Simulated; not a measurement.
**What is wrong with this input? (Sn)**

Intended: Sn, r2SCAN, plane waves and PAW. The input:

```yaml
crystal:
  lattice:
    - [-1.59075, 1.59075, 2.91565]
    - [1.59075, -1.59075, 2.91565]
    - [1.59075, 1.59075, -2.91565]
  atoms:
    - { symbol: Sn, position: [0.0, 0.0, 0.0] }
basis:
  ecutwfc: 500
kpoints:
  mp_grid: { grid: [18, 18, 18] }
hamiltonian:
  xc: r2scan
scf:
  occupations: { method: gaussian, width: 0.1 }
  max_iter: 2
  convergence: { accept_max_iter: true }
  initial_density: { chi_scale: 0, normalization: atom }
output:
  forces: true
  stress: true
  eigenvalues: true
```

Command:

```bash
dft run input.yaml --threads 1 --pin off --max-ram 2560MiB --backend cpu --events-out ev --progress --plain --runs-dir out
```

The program printed (HF is the Harris–Foulkes energy, dr2 the density residual in eV):

```text
Warning: output.stress: scf.convergence.accept_max_iter lets an SCF close with its threshold on dr2 unmet. What such a close leaves in the stress no threshold then bounds, and a free energy that looks settled does not show it. To mend it, remove scf.convergence.accept_max_iter
Pseudopotential: Sn, paw, valence charge 14, recommended cutoff 500 eV (meta_gga)
Crystal: 1 atom, lattice volume = 29.512 Å³
Basis set: ecut = 500 eV, 755 PW (Γ), exchange–correlation on 108×108×108 points (64 copies of the dense FFT grid, shifted against one another)
Bands: 11, of which v1, the nominal top of the filled ones, is band 7 counted from 1 (6 counted from 0)
Symmetry: 16 space group operations
Space group: I4/mmm (ITA 139), of the structure as read, at distance tolerance 3.1e-5 Å
k-points: 480 of 5832
PAW frozen core: Sn, regenerated for the run's functional (the file was generated under x = pbe(κ = 0.804, μ = 0.2195), c = pbe(β = 0.0667))
Initial density: superposition of atomic densities
SCF iter   1: HF=-6038.350516 eV  Δρ=1.15e-2  dr2=3.77e-2  dr2_τ=2.64e-4
SCF iter   2: F=-6038.360670 eV  HF=-6038.358421 eV  Δρ=8.16e-3  dr2=1.80e-2  dr2_τ=1.81e-4
stopped at the declared iteration budget: scf.max_iter = 2 spent with dr2 = 1.8e-2 eV against the standard gate 1.0e-7 eV (scf.convergence.accept_max_iter; the run is reported unconverged — every observable carries the unconverged density's error)
SCF 1 stopped at its iteration budget after 2 iterations (unconverged): F = -6038.360670 eV  dr2 = 1.80e-2
SCF stopped at the declared iteration budget after 2 iterations (unconverged)
the last check of whether an eigenvalue changes by more than its tolerance under the output density was not made (not_closed_by_the_thresholds)
Free energy (F): -6038.360670 eV
E sigma→0 (E₀):  -6038.359385 eV
Entropy (-TS):   -0.002571 eV (-2.571 meV/atom)
Fermi energy:    9.704985 eV
--- Forces (eV/Å), atoms counted from 1 ---
  atom   1  Sn    -0.00000000     0.00000000    -0.00000000
--- Stress (GPa, compression-positive) ---
       -2.435522       0.000000       0.000000
        0.000000      -2.435522      -0.000000
        0.000000       0.000000      -3.662863
  P = ⅓ Tr σ = -2.8446 GPa (-28.446 kbar)
```

Problem. Which fault does the input hold?
A. Starting moments far too small
B. No empty bands beside a smearing
C. Fixed occupations on a metal
D. An unconverged density accepted at the iteration limit
E. An atom left out of the cell, with fixed occupations

Solution. D. The numbers come from a density that isn't self-consistent. The cure is a higher limit and no acceptance.

Fix (which also takes the starting density of the reference run):

```diff
 scf:
-  max_iter: 2
-  convergence: { accept_max_iter: true }
-  initial_density: { chi_scale: 0, normalization: atom }
```

Result of the mended run: no gap, a pressure of -2.79 GPa.

The mended run took 46 s on 1 thread of Intel(R) Xeon(R) Processor @ 2.50GHz (Skylake/Cascade Lake) (shared host), peak memory 0.55 GiB.

This form isn't the element's structure at ambient conditions.